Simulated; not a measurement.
Single points with PBE, PAW, spin-restricted, at the geometries given.

Problem. Rank them by the largest force on an atom, smallest first.
A.
AgBiSCl2 (420 eV, 7×7×3 mesh on the cell that ran, as a rule the primitive one, fermi-dirac 0.0216 eV)
Space group Cmcm (No. 63). a = 3.963 Å, b = 13.685 Å, c = 8.806 Å, α = 90.00°, β = 90.00°, γ = 90.00°
| atom | site | symmetry | x | y | z |
| --- | --- | --- | --- | --- | --- |
| Cl | 8f | m.. | 0.5000 | 0.8438 | 0.5622 |
| Bi | 4c | m2m | 0.5000 | 0.7915 | 0.2500 |
| Ag | 4a | 2/m.. | 0.0000 | 0.0000 | 0.5000 |
| S | 4c | m2m | 0.0000 | 0.9190 | 0.2500 |
B.
KLuS2 (420 eV, 8×8×8 mesh on the cell that ran, as a rule the primitive one, fermi-dirac 0.1166 eV)
```cif
data_structure
_symmetry_space_group_name_H-M 'R-3m:H'
_symmetry_Int_Tables_number 166
_cell_length_a 3.9885
_cell_length_b 3.9885
_cell_length_c 22.0896
_cell_angle_alpha 90.000
_cell_angle_beta 90.000
_cell_angle_gamma 120.000
_cell_volume 304.32
loop_
_atom_site_label
_atom_site_type_symbol
_atom_site_symmetry_multiplicity
_atom_site_Wyckoff_symbol
_atom_site_fract_x
_atom_site_fract_y
_atom_site_fract_z
_atom_site_occupancy
Lu1 Lu 3 b 0.66667 0.33333 0.83333 1
K1 K 3 a 0.00000 0.00000 0.00000 1
S1 S 6 c 0.33333 0.66667 0.90036 1
```
C.
Zr2Au (420 eV, 11×11×11 mesh on the cell that ran, as a rule the primitive one, fermi-dirac 0.1 eV)
```cif
data_structure
_symmetry_space_group_name_H-M 'I4/mmm'
_symmetry_Int_Tables_number 139
_cell_length_a 3.2392
_cell_length_b 3.2392
_cell_length_c 11.3847
_cell_angle_alpha 90.000
_cell_angle_beta 90.000
_cell_angle_gamma 90.000
_cell_volume 119.45
loop_
_atom_site_label
_atom_site_type_symbol
_atom_site_symmetry_multiplicity
_atom_site_Wyckoff_symbol
_atom_site_fract_x
_atom_site_fract_y
_atom_site_fract_z
_atom_site_occupancy
Zr1 Zr 4 e 0.50000 0.50000 0.84000 1
Au1 Au 2 a 0.00000 0.00000 0.00000 1
```

Solution. C (0.08 eV/Å), B (0.20 eV/Å), A (0.44 eV/Å).

Origins: AgBiSCl2, a database entry at a rescaled volume; KLuS2, a database entry at a rescaled volume; Zr2Au, a database entry at a rescaled volume.

Cost: 3 timed runs behind this (inputs of 3 to 10 atoms) needed 38 s to 2.1 min of wall time each, on one thread (processor not recorded). The program was a development build.
